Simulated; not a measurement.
## RbCl (Pm-3m) under several functionals

Plane-wave DFT with scalar-relativistic PAW potentials. The same structure was relaxed (cell and atoms, symmetry kept) in separate runs at each level. This CsCl-type form isn't the usual stable structure of the compound. No spin polarisation.

```tsv
level	cutoff (eV)	k mesh	V (Å³/atom)	a (Å)	gap (eV)	B0 (GPa)
LDA	420	6×6×6	27.106	3.785	5.10	–
PBEsol	420	6×6×6	29.316	3.885	4.95	–
PBE	420	6×6×6	31.964	3.998	4.77	17
```

Q: Where does r2SCAN (500 eV, k mesh 6×6×6) fall?

A: V (Å³/atom) 30.449, a (Å) 3.934, gap (eV) 5.75, B0 (GPa) 21. Its volume is between those of PBEsol and PBE. The usual order of volumes, LDA < PBEsol < PBE, holds here (27.106, 29.316, 31.964 Å³/atom). As a rule LDA overbinds; PBEsol, built on the gradient expansion of slowly varying densities, lies between LDA and PBE; PBE's stronger gradient term for exchange weakens bonds. r2SCAN lies 4.7 % under PBE in volume. B0 goes from 20.6 to 16.5 GPa as the volume grows by 5.0 %; on one curve with B' = 5.0 the volume alone, B ∝ V^(−B'), would give 16.2 GPa, and the rest of the difference is the functional's own stiffness. Each gap belongs to its own cell, so it mixes the functional's effect with that of the volume; gaps are the least found on the k mesh or on a band path.

Time and hardware: 15 of the runs behind this (inputs of 2 atoms) took 1.1 to 7.3 s of wall time each (median 1.9 s), on one thread of various Arm Neoverse and Intel Xeon processors (where recorded). For example: PBE single point (7 runs), 1.1 to 1.4 s each; r2SCAN cell relaxation, 7.3 s. This isn't a like-for-like benchmark. Some hosts were shared with other jobs. The program was a development build.
